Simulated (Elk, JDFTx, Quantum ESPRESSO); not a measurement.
BAs: 3 runs at one level of theory

```
CELL_PARAMETERS angstrom
0.00000 2.38850 2.38850
2.38850 0.00000 2.38850
2.38850 2.38850 0.00000
ATOMIC_POSITIONS crystal
As 0.75000 0.75000 0.75000
B 0.00000 0.00000 0.00000
```

Alike in all runs: task equation of state; functional LDA; k mesh 10 × 10 × 10; occupations fermi-dirac, width 0.05 eV; no spin polarisation; no spin-orbit coupling. LDA stands for any of its common fits.

```tsv
program and potentials	plane-wave cutoff (eV)	notes	equilibrium volume (Å³/atom)	bulk modulus (GPa)
JDFTx, PseudoDojo-SR-LDA-0.4.1-standard	1088	-	13.25	146.8
Elk, all-electron APW+lo, large basis	-	-	13.25	147.1
Quantum ESPRESSO, PseudoDojo 0.4.1 SR LDA standard	1088	-	13.25	146.8
```

All agree on the equilibrium volume. The bulk modulus spans 146.8 (Quantum ESPRESSO, PseudoDojo 0.4.1 SR LDA standard) to 147.1 GPa (Elk, all-electron APW+lo, large basis), with all-electron results at 147.1.

Differences between rows come from potentials, basis sets and numerical settings, since the functional is the same but for its coding. Runs on potential files found faulty are left out.

Wall-clock times with 2 atoms in the input, where recorded: LDA equation of state in Quantum ESPRESSO, 2.9 min on one thread of Arm Neoverse V1. The times give a sense of scale. The hosts were shared, so the times are rough. The version of Quantum ESPRESSO was 7.5.
